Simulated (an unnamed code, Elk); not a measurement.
# Where the states of Rh lie

```cif
data_structure
_symmetry_space_group_name_H-M 'P 1'
_symmetry_Int_Tables_number 1
_cell_length_a 2.6912
_cell_length_b 2.6912
_cell_length_c 2.6912
_cell_angle_alpha 60.000
_cell_angle_beta 60.000
_cell_angle_gamma 60.000
_cell_volume 13.78
loop_
_atom_site_label
_atom_site_type_symbol
_atom_site_fract_x
_atom_site_fract_y
_atom_site_fract_z
_atom_site_occupancy
Rh1 Rh 0.00000 0.00000 0.00000 1
```

The runs use the primitive cell with vectors (0.000, 1.903, 1.903), (1.903, 0.000, 1.903), (1.903, 1.903, 0.000) Å, to which the k mesh refers.

The cell is the one relaxed in the Materials Project (mp-74), not relaxed further here; entries there can be hypothetical.

Spin polarisation is left out, and whether a magnetic state lies lower isn't shown here.

Computed with Elk 11.2.3 with local patches, DFT, PBE, all-electron APW+lo, Dirac cores, scalar-relativistic bands.

The runs use a Γ-centred 13×13×13 k mesh, Fermi–Dirac smearing of 0.0272 eV, R·Kmax = 8 on the mean sphere radius, lmax = 10, no spin polarisation; the unnamed code's LAPW agrees with Elk's plain run of this crystal in finding no gap (where the two part, Elk's levels and gaps are left out).

States per eV and cell, averaged over 0.4 eV, from -7.8 to 6.6 eV, with energies (bin centres) from the Fermi level; empty bins are left out. The partial columns, the largest 4 alone, are parts inside the muffin-tin spheres by angular momentum, or the part between the spheres (interstitial), summed over atoms of an element.

```
E (eV)  total  Rh d  interstitial  Rh p  Rh s
  -7.7   0.02  0.00          0.01  0.00  0.01
  -7.4   0.05  0.00          0.03  0.00  0.02
  -7.0   0.08  0.00          0.04  0.00  0.03
  -6.6   0.11  0.01          0.06  0.01  0.04
  -6.2   0.32  0.12          0.12  0.01  0.07
  -5.8   1.04  0.56          0.32  0.03  0.14
  -5.4   1.83  1.11          0.50  0.05  0.17
  -5.0   1.86  1.23          0.46  0.05  0.11
  -4.7   1.31  0.92          0.30  0.05  0.04
  -4.3   1.22  0.89          0.26  0.05  0.01
  -3.9   1.27  0.95          0.25  0.05  0.02
  -3.5   1.33  1.01          0.25  0.05  0.02
  -3.1   1.71  1.31          0.29  0.07  0.03
  -2.7   2.19  1.73          0.34  0.08  0.03
  -2.3   1.44  1.13          0.22  0.06  0.02
  -2.0   1.35  1.07          0.20  0.06  0.02
  -1.6   1.45  1.19          0.18  0.05  0.01
  -1.2   1.52  1.29          0.16  0.04  0.01
  -0.8   1.32  1.15          0.12  0.03  0.01
  -0.4   1.20  1.07          0.09  0.02  0.01
   0.0   1.34  1.23          0.08  0.02  0.01
   0.4   1.83  1.72          0.08  0.02  0.01
   0.7   1.25  1.16          0.06  0.02  0.01
   1.1   0.36  0.29          0.04  0.02  0.01
   1.5   0.23  0.15          0.04  0.02  0.01
   1.9   0.24  0.15          0.05  0.03  0.02
   2.3   0.24  0.14          0.05  0.03  0.02
   2.7   0.25  0.13          0.06  0.04  0.02
   3.1   0.25  0.12          0.06  0.04  0.02
   3.4   0.25  0.12          0.07  0.05  0.02
   3.8   0.25  0.11          0.07  0.05  0.02
   4.2   0.25  0.10          0.07  0.05  0.02
   4.6   0.24  0.10          0.07  0.05  0.02
   5.0   0.23  0.09          0.07  0.05  0.02
   5.4   0.22  0.08          0.07  0.05  0.01
   5.8   0.21  0.07          0.07  0.05  0.01
   6.1   0.20  0.07          0.07  0.05  0.01
   6.5   0.19  0.06          0.06  0.05  0.01
```

Which of the resolved shells contributes most within 0.3 eV of the Fermi level?

Rh d, with 93 % of all states there; Rh p follows with 1 %.

Where is the centre of the filled Rh d states between -15 eV and the top of the filled states?

-2.89 eV from the Fermi level.

Wall times: unnamed code, 10 s, on one thread (processor not recorded). Time covers all that its run computed. The unnamed code was a development build.
